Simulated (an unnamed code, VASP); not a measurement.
# YN in VASP and in the unnamed code

```
Y N
1.0
     4.03987    0.00000    0.00000
    -2.01993    3.49863    0.00000
     0.00000    0.00000    4.92983
Y N
2 2
Direct
  0.33333 0.66667 0.75000
  0.66667 0.33333 0.25000
  0.33333 0.66667 0.25000
  0.66667 0.33333 0.75000
```

The cell comes from a database or a generator and needn't be the stable form of this composition.

Alike in both runs: task single point; functional PBE; dispersion D4; k mesh 5 × 5 × 4; no spin polarisation.

|  | VASP | unnamed code |
| --- | --- | --- |
| version | VASP 6.6.1 | unnamed code |
| potentials or method | VASP PAW PBE potentials, release 64 (Y_sv, N) | plane waves, PAW |
| plane-wave cutoff (eV) | 520 | 420 |
| occupations | gaussian, width 0.01 eV | fixed |
| valence electrons in the cell | 32 | 32 |

VASP gave:

```
gap on the k mesh at the Fermi level (eV) : 1.02
dispersion energy (meV/atom)              : -252.3
```

Question: Estimate the unnamed code's values.

Answer: gap on the k mesh at the Fermi level (eV): 1.03; dispersion energy (meV/atom): -252.4.

The unnamed code warned: «structure_snapped_to_symmetry».

Caveats: an odd mesh through Γ misses points on the zone boundary, where band edges often lie. A hybrid or GW would open this gap; PBE tends to underestimate it.
